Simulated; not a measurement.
An input for LiCaAlF6

```yaml
crystal:
  lattice:
    - [4.996, 0.0, 0.0]
    - [-2.498, 4.3266629173, 0.0]
    - [0.0, 0.0, 9.636]
  atoms:
    - { symbol: Li, position: [0.3333333333, 0.6666666667, 0.25] }
    - { symbol: Li, position: [0.6666666667, 0.3333333333, 0.75] }
    - { symbol: Ca, position: [0.0, 0.0, 0.0] }
    - { symbol: Ca, position: [0.0, 0.0, 0.5] }
    - { symbol: Al, position: [0.6666666667, 0.3333333333, 0.25] }
    - { symbol: Al, position: [0.3333333333, 0.6666666667, 0.75] }
    - { symbol: F, position: [0.3749284583, 0.0268142411, 0.142217868] }
    - { symbol: F, position: [0.9731857589, 0.3481142172, 0.142217868] }
    - { symbol: F, position: [0.6518857828, 0.6250715417, 0.142217868] }
    - { symbol: F, position: [0.9731857589, 0.6250715417, 0.357782132] }
    - { symbol: F, position: [0.6518857828, 0.0268142411, 0.357782132] }
    - { symbol: F, position: [0.3749284583, 0.3481142172, 0.357782132] }
    - { symbol: F, position: [0.6250715417, 0.9731857589, 0.857782132] }
    - { symbol: F, position: [0.0268142411, 0.6518857828, 0.857782132] }
    - { symbol: F, position: [0.3481142172, 0.3749284583, 0.857782132] }
    - { symbol: F, position: [0.0268142411, 0.3749284583, 0.642217868] }
    - { symbol: F, position: [0.3481142172, 0.9731857589, 0.642217868] }
    - { symbol: F, position: [0.6250715417, 0.6518857828, 0.642217868] }
kpoints:
  mp_grid: { grid: [5, 5, 2] }
scf:
  occupations: { method: fermi_dirac, width: 0.02 }
  max_iter: 1
hamiltonian:
  xc: pbe
  pseudopotentials: { kind: paw }
output:
  forces: true
  stress: true
  populations: true
  efg:
    quadrupole_moments_barn: { Li: -0.0401, Ca: -0.0408, Al: 0.1466 }
    contact_densities: true
```

```sh
dft run input.yaml --threads 1 --pin off --max-ram 3072MiB --backend cpu --events-out ev --progress --plain --runs-dir out
```

Q: What happens when this input is run?

A: The run did not converge. The input holds a cap of too few SCF iterations. The program says:

```
Error: did not converge after 1 iterations: dr2 = 7.47e-4 (threshold 1.00e-7), under the density mixer `msr1`, which `scf.mixing.algorithm: auto` chose by the deck's other keys (type `scf.mixing.algorithm: msr1` to keep it); raise `scf.max_iter`, which need not help a stalled SCF, or adjust the mixing (`scf.mixing`) or, under a smearing, its width (`scf.occupations.width`, in either direction: another width is another result) …
```

```
SCF iter   1: F=—  HF=-14849.386356 eV  |F-HF|=—  |Δ(HF+E_count)|=         —  Δρ=8.90e-4  dr2=7.47e-4  ethr=1.77e-3  ⟨swp⟩=8.9  Hψ=8372  notcnv=0
```

Against a sound input the change was `scf.max_iter`: not typed → 1.

With the sound settings the run converges and gives V_zz (10²¹ V/m²) Li -0.009 (η 0.00), Ca -0.97 (η 0.00), Al 0.075 (η 0.00), F 6.31 (η 0.47). These hold for the positions as typed, which a relaxation reached.

Of two timed runs behind this (inputs of 18 atoms; 1 unconverged or failed), the shorter lasted 5.1 s of wall time and the longer 24 s, on one thread of Arm Neoverse V2. The hosts were shared, so the times are rough. The program was a development build.
